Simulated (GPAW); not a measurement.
PIr2:

```
Ir P
1.0
     0.00000    2.76750    2.76750
     2.76750    0.00000    2.76750
     2.76750    2.76750    0.00000
Ir P
2 1
Cartesian
  4.1513 4.1513 4.1513
  1.3838 1.3838 1.3838
  0.0000 0.0000 0.0000
```

Base run:

```yaml
Program: GPAW 26.7.0
Functional: PBEsol
Potentials_or_basis: PAW data sets generated in the run's folder for this functional
Cutoff: 450 eV
Basis: pw
k_mesh: 7 × 7 × 7
Occupations: fermi-dirac, width 0.05 eV
Spin: no spin polarisation
```

Its results: band gap on the k mesh none (metal or under the smearing width); pressure -0.8 GPa.

The run is repeated on the same cell with these changes: functional from PBEsol to LDA; potentials or basis from PAW data sets generated in the run's folder for this functional to the program's PAW data sets (release 1.2.1) made for this functional. What comes out?

Band gap on the k mesh none (metal or under the smearing width); pressure -6.1 GPa.

Caveats: the cutoff is short for stress and forces, so pressures can be off by a GPa or more.

Wall times with 3 atoms in the input: PBEsol single point, 8.5 s on one thread of Intel Xeon 6975P-C (Granite Rapids); LDA single point, 11 s on one thread of Intel Xeon Platinum 8259CL (Skylake/Cascade Lake). The times give a sense of scale, and aren't a controlled comparison. The hosts were shared with other jobs, which can slow a run.
